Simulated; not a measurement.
Input and command of a calculation (plane waves; scalar-relativistic PAW potentials unless the input names others):

```yaml
crystal:
  lattice:
    - [6.149856, -0.509911, -0.335077]
    - [-0.476418, 5.727092, -0.295775]
    - [-0.306711, -0.327745, 4.735506]
  atoms:
    - { symbol: "Y", position: [0.5573541066, 0.7740965278, 0.1697576247] }
    - { symbol: "Y", position: [0.0585130416, 0.9472088355, 0.172956741] }
    - { symbol: Si, position: [0.2291077466, 0.8296732275, 0.6796011115] }
    - { symbol: Si, position: [0.1573090824, 0.4615099426, 0.8773645288] }
    - { symbol: Si, position: [0.8276926004, 0.404009002, 0.1068160859] }
    - { symbol: Si, position: [0.5496571171, 0.2643721675, 0.418353692] }
    - { symbol: Ru, position: [0.4406652751, 0.2175729727, 0.8916993569] }
    - { symbol: Ru, position: [0.2103931297, 0.4502617842, 0.3816163116] }
    - { symbol: Ru, position: [0.8780167998, 0.1173912806, 0.6693765115] }
    - { symbol: Ru, position: [0.8401747382, 0.5946214345, 0.623275134] }
basis:
  ecutwfc: 420
kpoints:
  mp_grid: { grid: [6, 6, 7] }
hamiltonian:
  xc: pbe
scf:
  occupations: { method: gaussian, width: 0.1 }
  max_iter: 75
output:
  forces: true
  eigenvalues: true
  stress: true
total_charge: 4
```

```bash
dft run input.yaml --threads 2 --pin off --max-ram 4096MiB --backend cpu --events-out ev --progress --plain --runs-dir out
```

Abridged log:
```
Basis set: ecut = 420 eV, 3203 PW (Γ), exchange–correlation on 90×80×64 points (8 copies of the dense FFT grid, shifted against one another)
Bands: 59, of which v1, the nominal top of the filled ones, is band 49 counted from 1 (48 counted from 0)
Symmetry: 1 space group operations
k-points: 128 of 252 (time reversal used)
SCF iter   1: F=—  HF=-33840.598231 eV  |F-HF|=—  |Δ(HF+E_count)|=         —  Δρ=2.29e-1  dr2=1.47e2  ethr=1.77e-3  ⟨swp⟩=6.0  Hψ=28052  notcnv=0  defer=5
SCF iter   2: F=—  HF=-33819.692252 eV  |F-HF|=—  |Δ(HF+E_count)|=    2.09e1  Δρ=4.84e-2  dr2=1.01e1  ethr=1.77e-3  ⟨swp⟩=3.6  Hψ=19131  notcnv=0  defer=396
SCF iter   3: F=—  HF=-33818.811403 eV  |F-HF|=—  |Δ(HF+E_count)|=   8.81e-1  Δρ=1.95e-2  dr2=8.52e-1  ethr=1.77e-3  ⟨swp⟩=3.1  Hψ=12808  notcnv=0  defer=359
SCF iter   4: F=—  HF=-33818.759445 eV  |F-HF|=—  |Δ(HF+E_count)|=   5.20e-2  Δρ=1.04e-2  dr2=3.55e-1  ethr=8.70e-4  ⟨swp⟩=2.5  Hψ=12877  notcnv=0  defer=359
SCF iter   5: F=—  HF=-33818.728439 eV  |F-HF|=—  |Δ(HF+E_count)|=   3.10e-2  Δρ=3.86e-3  dr2=6.74e-2  ethr=3.62e-4  ⟨swp⟩=1.0  Hψ=7193  notcnv=0  defer=359
SCF iter   6: F=—  HF=-33818.721552 eV  |F-HF|=—  |Δ(HF+E_count)|=   6.89e-3  Δρ=1.22e-3  dr2=2.81e-3  ethr=6.87e-5  ⟨swp⟩=2.2  Hψ=9201  notcnv=0  defer=359
SCF iter   7: F=—  HF=-33818.721545 eV  |F-HF|=—  |Δ(HF+E_count)|=   6.52e-6  Δρ=6.14e-4  dr2=1.11e-3  ethr=2.87e-6  ⟨swp⟩=2.5  Hψ=12798  notcnv=0  defer=359
SCF iter   8: F=—  HF=-33818.721472 eV  |F-HF|=—  |Δ(HF+E_count)|=   7.31e-5  Δρ=1.14e-4  dr2=3.19e-5  ethr=1.13e-6  ⟨swp⟩=1.6  Hψ=9554  notcnv=0  defer=359
SCF iter   9: F=—  HF=-33818.721470 eV  |F-HF|=—  |Δ(HF+E_count)|=   2.02e-6  Δρ=3.06e-5  dr2=2.32e-6  ethr=3.26e-8  ⟨swp⟩=2.4  Hψ=10759  notcnv=0  defer=359
SCF iter  10: F=—  HF=-33818.721470 eV  |F-HF|=—  |Δ(HF+E_count)|=   6.31e-8  Δρ=8.38e-6  dr2=1.97e-7  ethr=2.36e-9  ⟨swp⟩=2.0  Hψ=10016  notcnv=0  defer=359
SCF iter  11: F=-33818.721470 eV  HF=-33818.721470 eV  |F-HF|=7.65e-9  |Δ(HF+E_count)|=   1.14e-8  Δρ=2.88e-6  dr2=1.85e-8  ethr=1.02e-10  ⟨swp⟩=12.7  Hψ=31811  notcnv=0
SCF 1 converged in 11 iterations: F = -33818.721470 eV  dr2 = 1.85e-8
SCF converged after 11 iterations
Free energy (F): -33818.721470 eV
Harris-Foulkes:  -33818.721470 eV  (|F-HF|=7.65e-9)
Internal energy: -33818.679418 eV  (E = F + TS)
E sigma→0 (E₀):  -33818.700444 eV
Entropy (-TS):   -0.042052 eV (-4.205 meV/atom)
Fermi energy:    14.316079 eV
--- Forces (eV/Å), atoms counted from 1 ---
  atom   1  Y     -0.08809335     0.12569243     0.14351623
  atom   2  Y     -0.08677791     0.66026715     0.01043109
  atom   3  Si     0.57787364     0.37491860    -0.44823862
  atom   4  Si    -0.05397774    -0.82789462     0.01718690
  atom   5  Si     0.12182034    -0.62053911     0.05444649
  atom   6  Si    -0.22863918    -0.07822982     0.06733228
  atom   7  Ru    -0.04665234    -0.25140743    -0.62242221
  atom   8  Ru    -0.04240947     0.23600368     0.24294907
  atom   9  Ru    -0.16292918    -0.22446759    -0.02426008
  atom  10  Ru     0.00976541     0.60569512     0.55907242
--- Stress (GPa, compression-positive) ---
       19.959995      -0.563354      -0.521083
       -0.563354      18.707229      -0.642002
       -0.521083      -0.642002      19.956586
  P = ⅓ Tr σ = 19.5413 GPa (195.413 kbar)
```

**Question.** Find the fault.

**Answer.** The fault is a charge that the system can't hold (total_charge: not typed → 4, the first being the value of the sound run). Setting it back cures it. The run converged all the same, with a total energy on another zero, pressure 19.54 GPa (with the neutralising background of the charged cell), largest force 0.830 eV/Å, no gap on the mesh, so convergence alone doesn't show that an input is right. A reference run from the same start on usual settings converged with pressure 0.08 GPa, largest force 0.067 eV/Å, no gap on the mesh.

It took 39 s on 2 threads of Intel(R) Xeon(R) 6975P-C (Granite Rapids), on a shared host, peak memory 1.1 GiB.